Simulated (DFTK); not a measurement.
# HgS (Fm-3m) in DFTK: equation of state

How stiff is HgS in PBE, and what volume does it want? The cell is scaled to several volumes.

Program: DFTK 0.8.2. These are calculated values, not measurements. Logs are shortened: lines on timing, memory, paths and dates and some standing lists are left out, and cuts for length are marked.

### Step 1. The crystal as given

Symmetry: Fm-3m, No. 225, cubic system. The conventional cell has a = 5.582 Å, b = 5.582 Å, c = 5.582 Å, α = 90.00°, β = 90.00°, γ = 90.00°. Hg (site symmetry m-3m) has 6 S at 2.79 Å as nearest neighbours. S (site symmetry m-3m) is surrounded by 6 Hg at 2.79 Å.

Measurements of this composition are mostly on another form, of space group No. 152.

### Step 2. Equation of state, PBE

run.jl

```julia
using DFTK
using PseudoPotentialData
using Unitful, UnitfulAtomic
using LinearAlgebra, Printf
include("save.jl")
disable_threading()

# lattice vectors are the columns
lattice = austrip(1u"Å") * [           0.0       2.790765       2.790765;
                 2.790765            0.0       2.790765;
                 2.790765       2.790765            0.0]
symbols   = [:Hg, :S]
positions = [[0.0, 0.0, 0.0],
             [0.5, 0.5, 0.5]]
pseudopotentials = PseudoFamily("dojo.nc.sr.pbe.v0_4_1.standard.upf")
elements = Dict(s => ElementPsp(s, pseudopotentials) for s in unique(symbols))
atoms    = [elements[s] for s in symbols]

build_model(lattice, positions; symmetries=true) =
    model_DFT(lattice, atoms, positions;
              functionals=PBE(),
              temperature=austrip(0.05u"eV"),
              smearing=Smearing.FermiDirac(),
              symmetries)
Ecut  = 39.0  # hartree
kgrid = [8, 8, 8]
tol   = 1e-6
to_GPa = ustrip(uconvert(u"GPa", 1u"hartree/bohr^3"))

results["points"] = []
for scale in [0.94, 0.96, 0.98, 1.0, 1.02, 1.04, 1.06]
    println("\n=== scale = ", scale)
    model = build_model(cbrt(scale) * lattice, positions)
    basis = PlaneWaveBasis(model; Ecut, kgrid)
    t0 = time()
    scfres = self_consistent_field(basis;
                                   tol,
                                   nbandsalg=AdaptiveBands(model; n_bands_converge=18))
    seconds = time() - t0
    @printf "SCF: %d iterations, %.1f s\n" scfres.n_iter seconds
    forces = compute_forces_cart(scfres)
    stress = compute_stresses_cart(scfres)
    @printf "V = %.5f Å^3  F = %.8f Ha  max force = %.5f eV/Å  p = %.4f GPa\n" ustrip(auconvert(u"Å^3", model.unit_cell_volume)) scfres.energies.total ustrip(auconvert(u"eV/Å", maximum(norm, forces))) (-tr(stress) / 3 * to_GPa)
    push!(results["points"], save_scf!(scfres; forces, stress, d=Dict{String,Any}("seconds" => seconds, "n_matvec" => get(scfres, :n_matvec, 0))))
end

# third-order Birch-Murnaghan fit in x = V^(-2/3)
V = [0.94, 0.96, 0.98, 1.0, 1.02, 1.04, 1.06] * abs(det(lattice))
E = [p["total"] for p in results["points"]]
x = V .^ (-2 / 3)
c = [x .^ 0 x x .^ 2 x .^ 3] \ E
Δ = c[3]^2 - 3c[2] * c[4]
if Δ > 0
    x0 = (-c[3] + sqrt(Δ)) / 3c[4]
    B0 = 4 / 9 * x0^(7 / 2) * (2c[3] + 6c[4] * x0)
    @printf "V0 = %.4f Å^3  B0 = %.2f GPa\n" ustrip(auconvert(u"Å^3", x0^(-3 / 2))) B0 * to_GPa
end
```

Potentials or basis: dojo.nc.sr.pbe.v0_4_1.standard.upf (PBE).

Launch:

```console
$ julia --threads=1 run.jl  # save.jl only writes the numbers to a file and isn't shown; printed stress counts tension as positive; times include loading and compiling
```

What it wrote:

```text
=== scale = 0.94
n     Energy            log10(ΔE)   log10(Δρ)   Diag   Δtime
---   ---------------   ---------   ---------   ----   ------
  1   -177.6202857980                   -0.97    5.7    18.4s
  2   -177.6465994635       -1.58       -1.32    1.4    6.31s
  3   -177.6538342305       -2.14       -1.86    3.1    8.72s
  4   -177.6539011332       -4.17       -2.23    1.2    6.95s
  5   -177.6539124007       -4.95       -3.17    1.9    6.15s
  6   -177.6539129237       -6.28       -3.34    3.6    11.2s
  7   -177.6539131845       -6.58       -3.97    2.0    8.13s
  8   -177.6539131912       -8.17       -4.42    2.0    6.90s
  9   -177.6539131940       -8.55       -5.04    2.2    9.01s
 10   -177.6539131941       -9.97       -5.42    2.2    7.43s
[... 59 further cycles ...]
  3   -177.6529908064       -2.07       -1.83    3.3    6.74s
  4   -177.6533285517       -3.47       -2.43    2.1    5.66s
  5   -177.6533382912       -5.01       -2.87    2.2    5.85s
  6   -177.6533389021       -6.21       -3.20    1.9    5.19s
  7   -177.6533394044       -6.30       -3.79    2.0    5.85s
  8   -177.6533394287       -7.62       -4.36    1.9    5.46s
  9   -177.6533394303       -8.79       -4.68    2.3    6.91s
 10   -177.6533394307       -9.37       -5.58    1.6    5.61s
 11   -177.6533394307      -10.83       -5.71    3.1    8.00s
 12   -177.6533394307      -11.61       -6.04    1.0    5.44s
SCF: 12 iterations, 81.5 s
V = 46.07928 Å^3  F = -177.65333943 Ha  max force = 0.00000 eV/Å  p = -3.8957 GPa
V0 = 42.9946 Å^3  B0 = 67.14 GPa
```

Wall time 19 min (1 thread of Intel Xeon Platinum 8488C (Sapphire Rapids), shared host); peak memory 1.8 GiB.

What came out:

| Property | Result |
| --- | --- |
| Equilibrium volume | 21.50 Å³/atom |
| Bulk modulus | 67 GPa |
| Pressure derivative of the bulk modulus | 5.2 |

Energy against volume, from the lowest point:
| volume (Å³/atom) | energy (meV/atom) |
| --- | --- |
| 20.431 | 11.91 |
| 20.866 | 3.75 |
| 21.301 | 0.00 |
| 21.736 | 0.16 |
| 22.170 | 3.76 |
| 22.605 | 10.40 |
| 23.040 | 19.72 |

Spin-orbit coupling is left out, which matters for the levels of Hg.

### Step 3. Single point, PBE, 20.43 Å³/atom (volume scaled by 0.94)

run.jl is that of step 2.

Potentials or basis: dojo.nc.sr.pbe.v0_4_1.standard.upf (PBE).

Launch:

```console
$ julia --threads=1 run.jl  # one pass of the loop, scale = 0.94; save.jl only writes the numbers to a file and isn't shown; printed stress counts tension as positive; times include loading and compiling
```

It took 96 s on 1 thread of Intel Xeon Platinum 8488C (Sapphire Rapids), shared host.

The run converged. Its results:

```
Free energy            : -4834.2093 eV
Pressure               : 3.9 GPa
Band gap on the k mesh : none (metal or under the smearing width)
```

### Step 4. Single point, PBE, 20.87 Å³/atom (volume scaled by 0.96)

run.jl is that of step 3.

Launch:

```console
$ julia --threads=1 run.jl  # one pass of the loop, scale = 0.96; save.jl only writes the numbers to a file and isn't shown; printed stress counts tension as positive; times include loading and compiling
```

Wall time 67 s (1 thread of Intel Xeon Platinum 8488C (Sapphire Rapids), shared host).

It converged, with:

```
Free energy            : -4834.2256 eV
Pressure               : 2.2 GPa
Band gap on the k mesh : none (metal or under the smearing width)
```

### Step 5. Single point, PBE, 21.30 Å³/atom (volume scaled by 0.98)

run.jl is that of step 4.

Launch:

```console
$ julia --threads=1 run.jl  # one pass of the loop, scale = 0.98; save.jl only writes the numbers to a file and isn't shown; printed stress counts tension as positive; times include loading and compiling
```

Wall time 75 s (1 thread of Intel Xeon Platinum 8488C (Sapphire Rapids), shared host).

The run converged. Its results:

```yaml
Free_energy: -4834.2331 eV
Pressure: 0.6 GPa
Band_gap_on_the_k_mesh: none (metal or under the smearing width)
```

### Step 6. Single point, PBE, 21.74 Å³/atom

run.jl is that of step 5.

Potentials or basis: dojo.nc.sr.pbe.v0_4_1.standard.upf (PBE).

Launch:

```console
$ julia --threads=1 run.jl  # one pass of the loop, scale = 1.0; save.jl only writes the numbers to a file and isn't shown; printed stress counts tension as positive; times include loading and compiling
```

Wall time 92 s (1 thread of Intel Xeon Platinum 8488C (Sapphire Rapids), shared host).

It converged, with:

```yaml
Free_energy: -4834.2328 eV
Pressure: -0.7 GPa
Band_gap_on_the_k_mesh: none (metal or under the smearing width)
```

### Step 7. Single point, PBE, 22.17 Å³/atom (volume scaled by 1.02)

run.jl is that of step 6.

Launch:

```console
$ julia --threads=1 run.jl  # one pass of the loop, scale = 1.02; save.jl only writes the numbers to a file and isn't shown; printed stress counts tension as positive; times include loading and compiling
```

It took 91 s on 1 thread of Intel Xeon Platinum 8488C (Sapphire Rapids), shared host.

The run converged. Its results:

| Quantity | Value |
| --- | --- |
| Free energy | -4834.2256 eV |
| Pressure | -1.9 GPa |
| Band gap on the k mesh | none (metal or under the smearing width) |

### Step 8. Single point, PBE, 22.60 Å³/atom (volume scaled by 1.04)

run.jl is that of step 7.

Launch:

```console
$ julia --threads=1 run.jl  # one pass of the loop, scale = 1.04; save.jl only writes the numbers to a file and isn't shown; printed stress counts tension as positive; times include loading and compiling
```

Run time: 92 s. Hardware: 1 thread of Intel Xeon Platinum 8488C (Sapphire Rapids), shared host.

Results (log left out):

| Quantity | Value |
| --- | --- |
| Free energy | -4834.2123 eV |
| Pressure | -3.0 GPa |
| Band gap on the k mesh | none (metal or under the smearing width) |

### Step 9. Single point, PBE, 23.04 Å³/atom (volume scaled by 1.06)

run.jl is that of step 8.

Potentials or basis: dojo.nc.sr.pbe.v0_4_1.standard.upf (PBE).

Launch:

```console
$ julia --threads=1 run.jl  # one pass of the loop, scale = 1.06; save.jl only writes the numbers to a file and isn't shown; printed stress counts tension as positive; times include loading and compiling
```

Run time: 81 s. Hardware: 1 thread of Intel Xeon Platinum 8488C (Sapphire Rapids), shared host.

Results (log left out):

```
Free energy            : -4834.1936 eV
Pressure               : -3.9 GPa
Band gap on the k mesh : none (metal or under the smearing width)
```
